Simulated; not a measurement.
K₂BiI₅O₁₅: field gradients at two levels of theory

Cell: a refined structure from the COD whose atoms were relaxed with PBE, the cell held.

Space group Aem2 (No. 39); a = 8.2115, b = 23.2072, c = 8.1977 Å.

```csv
site,Wyckoff,site symmetry,x,y,z
K1,4a,..2,0.0000,0.0000,0.2463
K3,4c,.m.,0.5093,0.7500,0.7380
Bi,4b,..2,0.5000,0.0000,0.3166
I7,8d,1,0.2636,0.1069,0.4789
I11,8d,1,0.7567,0.1369,0.4691
I15,4c,.m.,0.0458,0.2500,0.2769
O17,8d,1,0.0565,0.0800,0.5023
O21,8d,1,0.3774,0.0418,0.5597
O25,8d,1,0.3019,0.0800,0.2679
O29,8d,1,0.7166,0.0637,0.3927
O33,8d,1,0.5510,0.1667,0.4921
O37,8d,1,0.8043,0.1701,0.2694
O41,8d,1,0.1911,0.1918,0.3259
O45,4c,.m.,0.0896,0.7500,0.5539
```

One atom of each set is listed; the run and its k-mesh use a cell of 46 atoms with edges of 8.21, 12.31, 12.31 Å.

First run. The numbers come from a DFT calculation (PBE, plane waves and PAW, scalar-relativistic, 420 eV cutoff, Γ-centred 3×3×3 k-points, Fermi–Dirac smearing 0.02 eV).

| site | V_zz (10²¹ V/m²) | η |
| --- | --- | --- |
| K1 | 1.64 | 0.14 |
| K3 | 1.39 | 0.72 |
| Bi | 8.25 | 0.76 |
| I7 | -49.8 | 0.28 |
| I11 | -49.9 | 0.07 |
| I15 | -44.0 | 0.01 |
| O17 | 13.71 | 0.18 |
| O21 | 12.65 | 0.47 |
| O25 | 13.81 | 0.27 |
| O29 | 15.04 | 0.23 |
| O33 | 13.81 | 0.23 |
| O37 | 13.25 | 0.19 |
| O41 | 14.36 | 0.12 |
| O45 | 12.08 | 0.05 |

Second run. The same atoms and settings, except that the functional is r2SCAN and the cutoff is 500 eV.

(1) Given the first result, estimate the second.

Results:

(1) 

```csv
site,V_zz,η,change of V_zz
K1,1.79,0.11,+0.15
K3,1.43,0.72,+0.04
Bi,7.84,0.74,-0.41
I7,-53.4,0.29,-3.53
I11,-52.9,0.07,-3.01
I15,-47.8,0.01,-3.77
O17,14.45,0.18,+0.74
O21,13.25,0.43,+0.60
O25,14.61,0.23,+0.80
O29,15.69,0.22,+0.65
O33,14.53,0.22,+0.72
O37,14.12,0.15,+0.87
O41,15.04,0.12,+0.68
O45,12.74,0.03,+0.66
```

The largest change of V_zz is on I15, from -44.0 to -47.8. In per cent, |V_zz| changes by +4 to +9 on K, -5 on Bi, +6 to +9 on I, +4 to +7 on O (all sites that start above 0.5).

Spin–orbit coupling is left out, which by the program's warning shifts gradients at and beside heavy atoms such as Bi by some per cent, and by up to a factor of two.
For the second run: The largest force is 1.0 eV/Å, so the atoms aren't at the calculated equilibrium and relaxing them would move these values. With these PAW files V_zz is typically within 2 to 3 % of all-electron values, but misses above 10 % occur on I.

Time and hardware: of two timed runs behind this (inputs of 46 atoms), the shorter took 3.6 min of wall time and the longer 9.6 min, on 4 threads of Arm Neoverse V2. Launch command: `dft run input.yaml --threads 4 --pin off --max-ram 8192MiB --backend cpu --events-out ev --progress --plain --runs-dir out`. The hosts were shared, and the program was a development build.
